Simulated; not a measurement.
# Cr3Os: the cost of one run

Method: DFT PBE, PAW, plane waves, scalar-relativistic.

## Step 1: The starting structure

Symmetry: Pm-3n, No. 223, cubic system. Conventional cell: a = 4.684 Å, b = 4.684 Å, c = 4.684 Å, α = 90.00°, β = 90.00°, γ = 90.00°. Cr (site symmetry -4m2) is surrounded by 2 Cr at 2.34 Å and 4 Os at 2.62 Å. Os (site symmetry m-3) is surrounded by 12 Cr at 2.62 Å.

As a file:

```xyz
8
Lattice="4.6842 0.0000 0.0000 0.0000 4.6842 0.0000 0.0000 0.0000 4.6842" Properties=species:S:1:pos:R:3 pbc="T T T"
Cr    1.1710    0.0000    2.3421
Cr    2.3421    3.5131    0.0000
Cr    3.5131    0.0000    2.3421
Cr    2.3421    1.1710    0.0000
Cr    0.0000    2.3421    3.5131
Cr    0.0000    2.3421    1.1710
Os    0.0000    0.0000    0.0000
Os    2.3421    2.3421    2.3421
```

Labels such as Os8 number the atoms in the order of the input file.

The first starts: parallel moments, plain SCF; opposed moments ++++++--, plain SCF; no spin polarisation; spin on, no moments given (the program may seed its own), plain SCF. Further starts follow from what these give.

A plain SCF has the search for lower states switched off and ends at the first converged state. Ends within 0.2 meV/atom and 0.1 μB count as one state.

Site moments are integrals over atomic spheres and don't add up to the total.

## Step 2: Parallel moments, plain SCF

input.yaml

```yaml
crystal:
  lattice:
    - [4.6842, 0.0, 0.0]
    - [0.0, 4.6842, 0.0]
    - [0.0, 0.0, 4.6842]
  atoms:
    - { symbol: Cr, position: [0.25, 0.0, 0.5], spin: 3.0 }
    - { symbol: Cr, position: [0.5, 0.75, 0.0], spin: 3.0 }
    - { symbol: Cr, position: [0.75, 0.0, 0.5], spin: 3.0 }
    - { symbol: Cr, position: [0.5, 0.25, 0.0], spin: 3.0 }
    - { symbol: Cr, position: [0.0, 0.5, 0.75], spin: 3.0 }
    - { symbol: Cr, position: [0.0, 0.5, 0.25], spin: 3.0 }
    - { symbol: Os, position: [0.0, 0.0, 0.0], spin: 2.0 }
    - { symbol: Os, position: [0.5, 0.5, 0.5], spin: 2.0 }
magnetization:
  spin_polarized: true
hamiltonian:
  xc: pbe
  pseudopotentials: { kind: paw }
basis:
  ecutwfc: 420
kpoints:
  mp_grid: { grid: [5, 5, 5] }
scf:
  occupations: { method: fermi_dirac, width: 0.1 }
  lower_state_search: "off"
output:
  forces: true
  stress: true
```

Run with:

```
$ dft run input.yaml --threads 2 --pin off --max-ram 5120MiB --backend cpu --events-out ev --progress --plain --runs-dir out
```

Q: Estimate wall time and peak memory on 2 threads of Intel Xeon Platinum 8259CL at 2.50GHz (Skylake/Cascade Lake), shared host.

About 9.3 s, with a peak of 0.55 GiB.
